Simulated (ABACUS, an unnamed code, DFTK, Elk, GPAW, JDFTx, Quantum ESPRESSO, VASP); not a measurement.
**Ir: 9 runs at one level of theory**

```xyz
1
Lattice="0.0000 1.9156 1.9156 1.9156 0.0000 1.9156 1.9156 1.9156 0.0000" Properties=species:S:1:pos:R:3 pbc="T T T"
Ir    0.0000    0.0000    0.0000
```

Alike in all runs: task equation of state; functional PBE; k mesh 12 × 12 × 12; occupations fermi-dirac, width 0.05 eV; no spin polarisation; no spin-orbit coupling.

| program and potentials | plane-wave cutoff (eV) | notes | equilibrium volume (Å³/atom) | bulk modulus (GPa) |
| --- | --- | --- | --- | --- |
| JDFTx, PseudoDojo-SR-PBE-0.5-standard | 925 | - | 14.46 | 350.3 |
| unnamed code, all-electron LAPW, scalar-relativistic | - | - | 14.48 | 348.9 |
| GPAW, GPAW PAW data sets (gpaw-data 1.2.1) | 600 | - | 14.44 | 349.7 |
| VASP, PBE PAW files Ir, 520 eV | 520 | - | 14.51 | 350.5 |
| unnamed code, unnamed-code PAW (earlier soft set) | 420 | - | 14.48 | 349.4 |
| Quantum ESPRESSO, SSSP 1.3 efficiency PBE | 748 | - | 14.49 | 348.1 |
| Elk, all-electron APW+lo, large basis | - | - | 14.48 | 348.6 |
| ABACUS, PseudoDojo NC SR 0.4.1 PBE standard, plane waves | 925 | - | 14.46 | 350.3 |
| DFTK, PseudoDojo SR PBE 0.4.1 standard (PBE) | 1088 | - | 14.45 | 350.7 |

The equilibrium volume spans 14.44 (GPAW, GPAW PAW data sets (gpaw-data 1.2.1)) to 14.51 Å³/atom (VASP, PBE PAW files Ir, 520 eV), with all-electron results at 14.48. The bulk modulus spans 348.1 (Quantum ESPRESSO, SSSP 1.3 efficiency PBE) to 350.7 GPa (DFTK, PseudoDojo SR PBE 0.4.1 standard (PBE)), with all-electron results at 348.6 to 348.9. For a metal such a mesh isn't converged, which the comparison doesn't need.

Differences between rows come from potentials, basis sets and numerical settings, since the functional is the same but for its coding. Runs on potential files found faulty are left out.

Time and hardware: PBE equation of state in the unnamed code (2 runs), 5.6 to 58 s each on one thread. Each time covers all that its run computed. The hosts were shared with other jobs. The unnamed code was a development build. The version of Quantum ESPRESSO was 7.5.
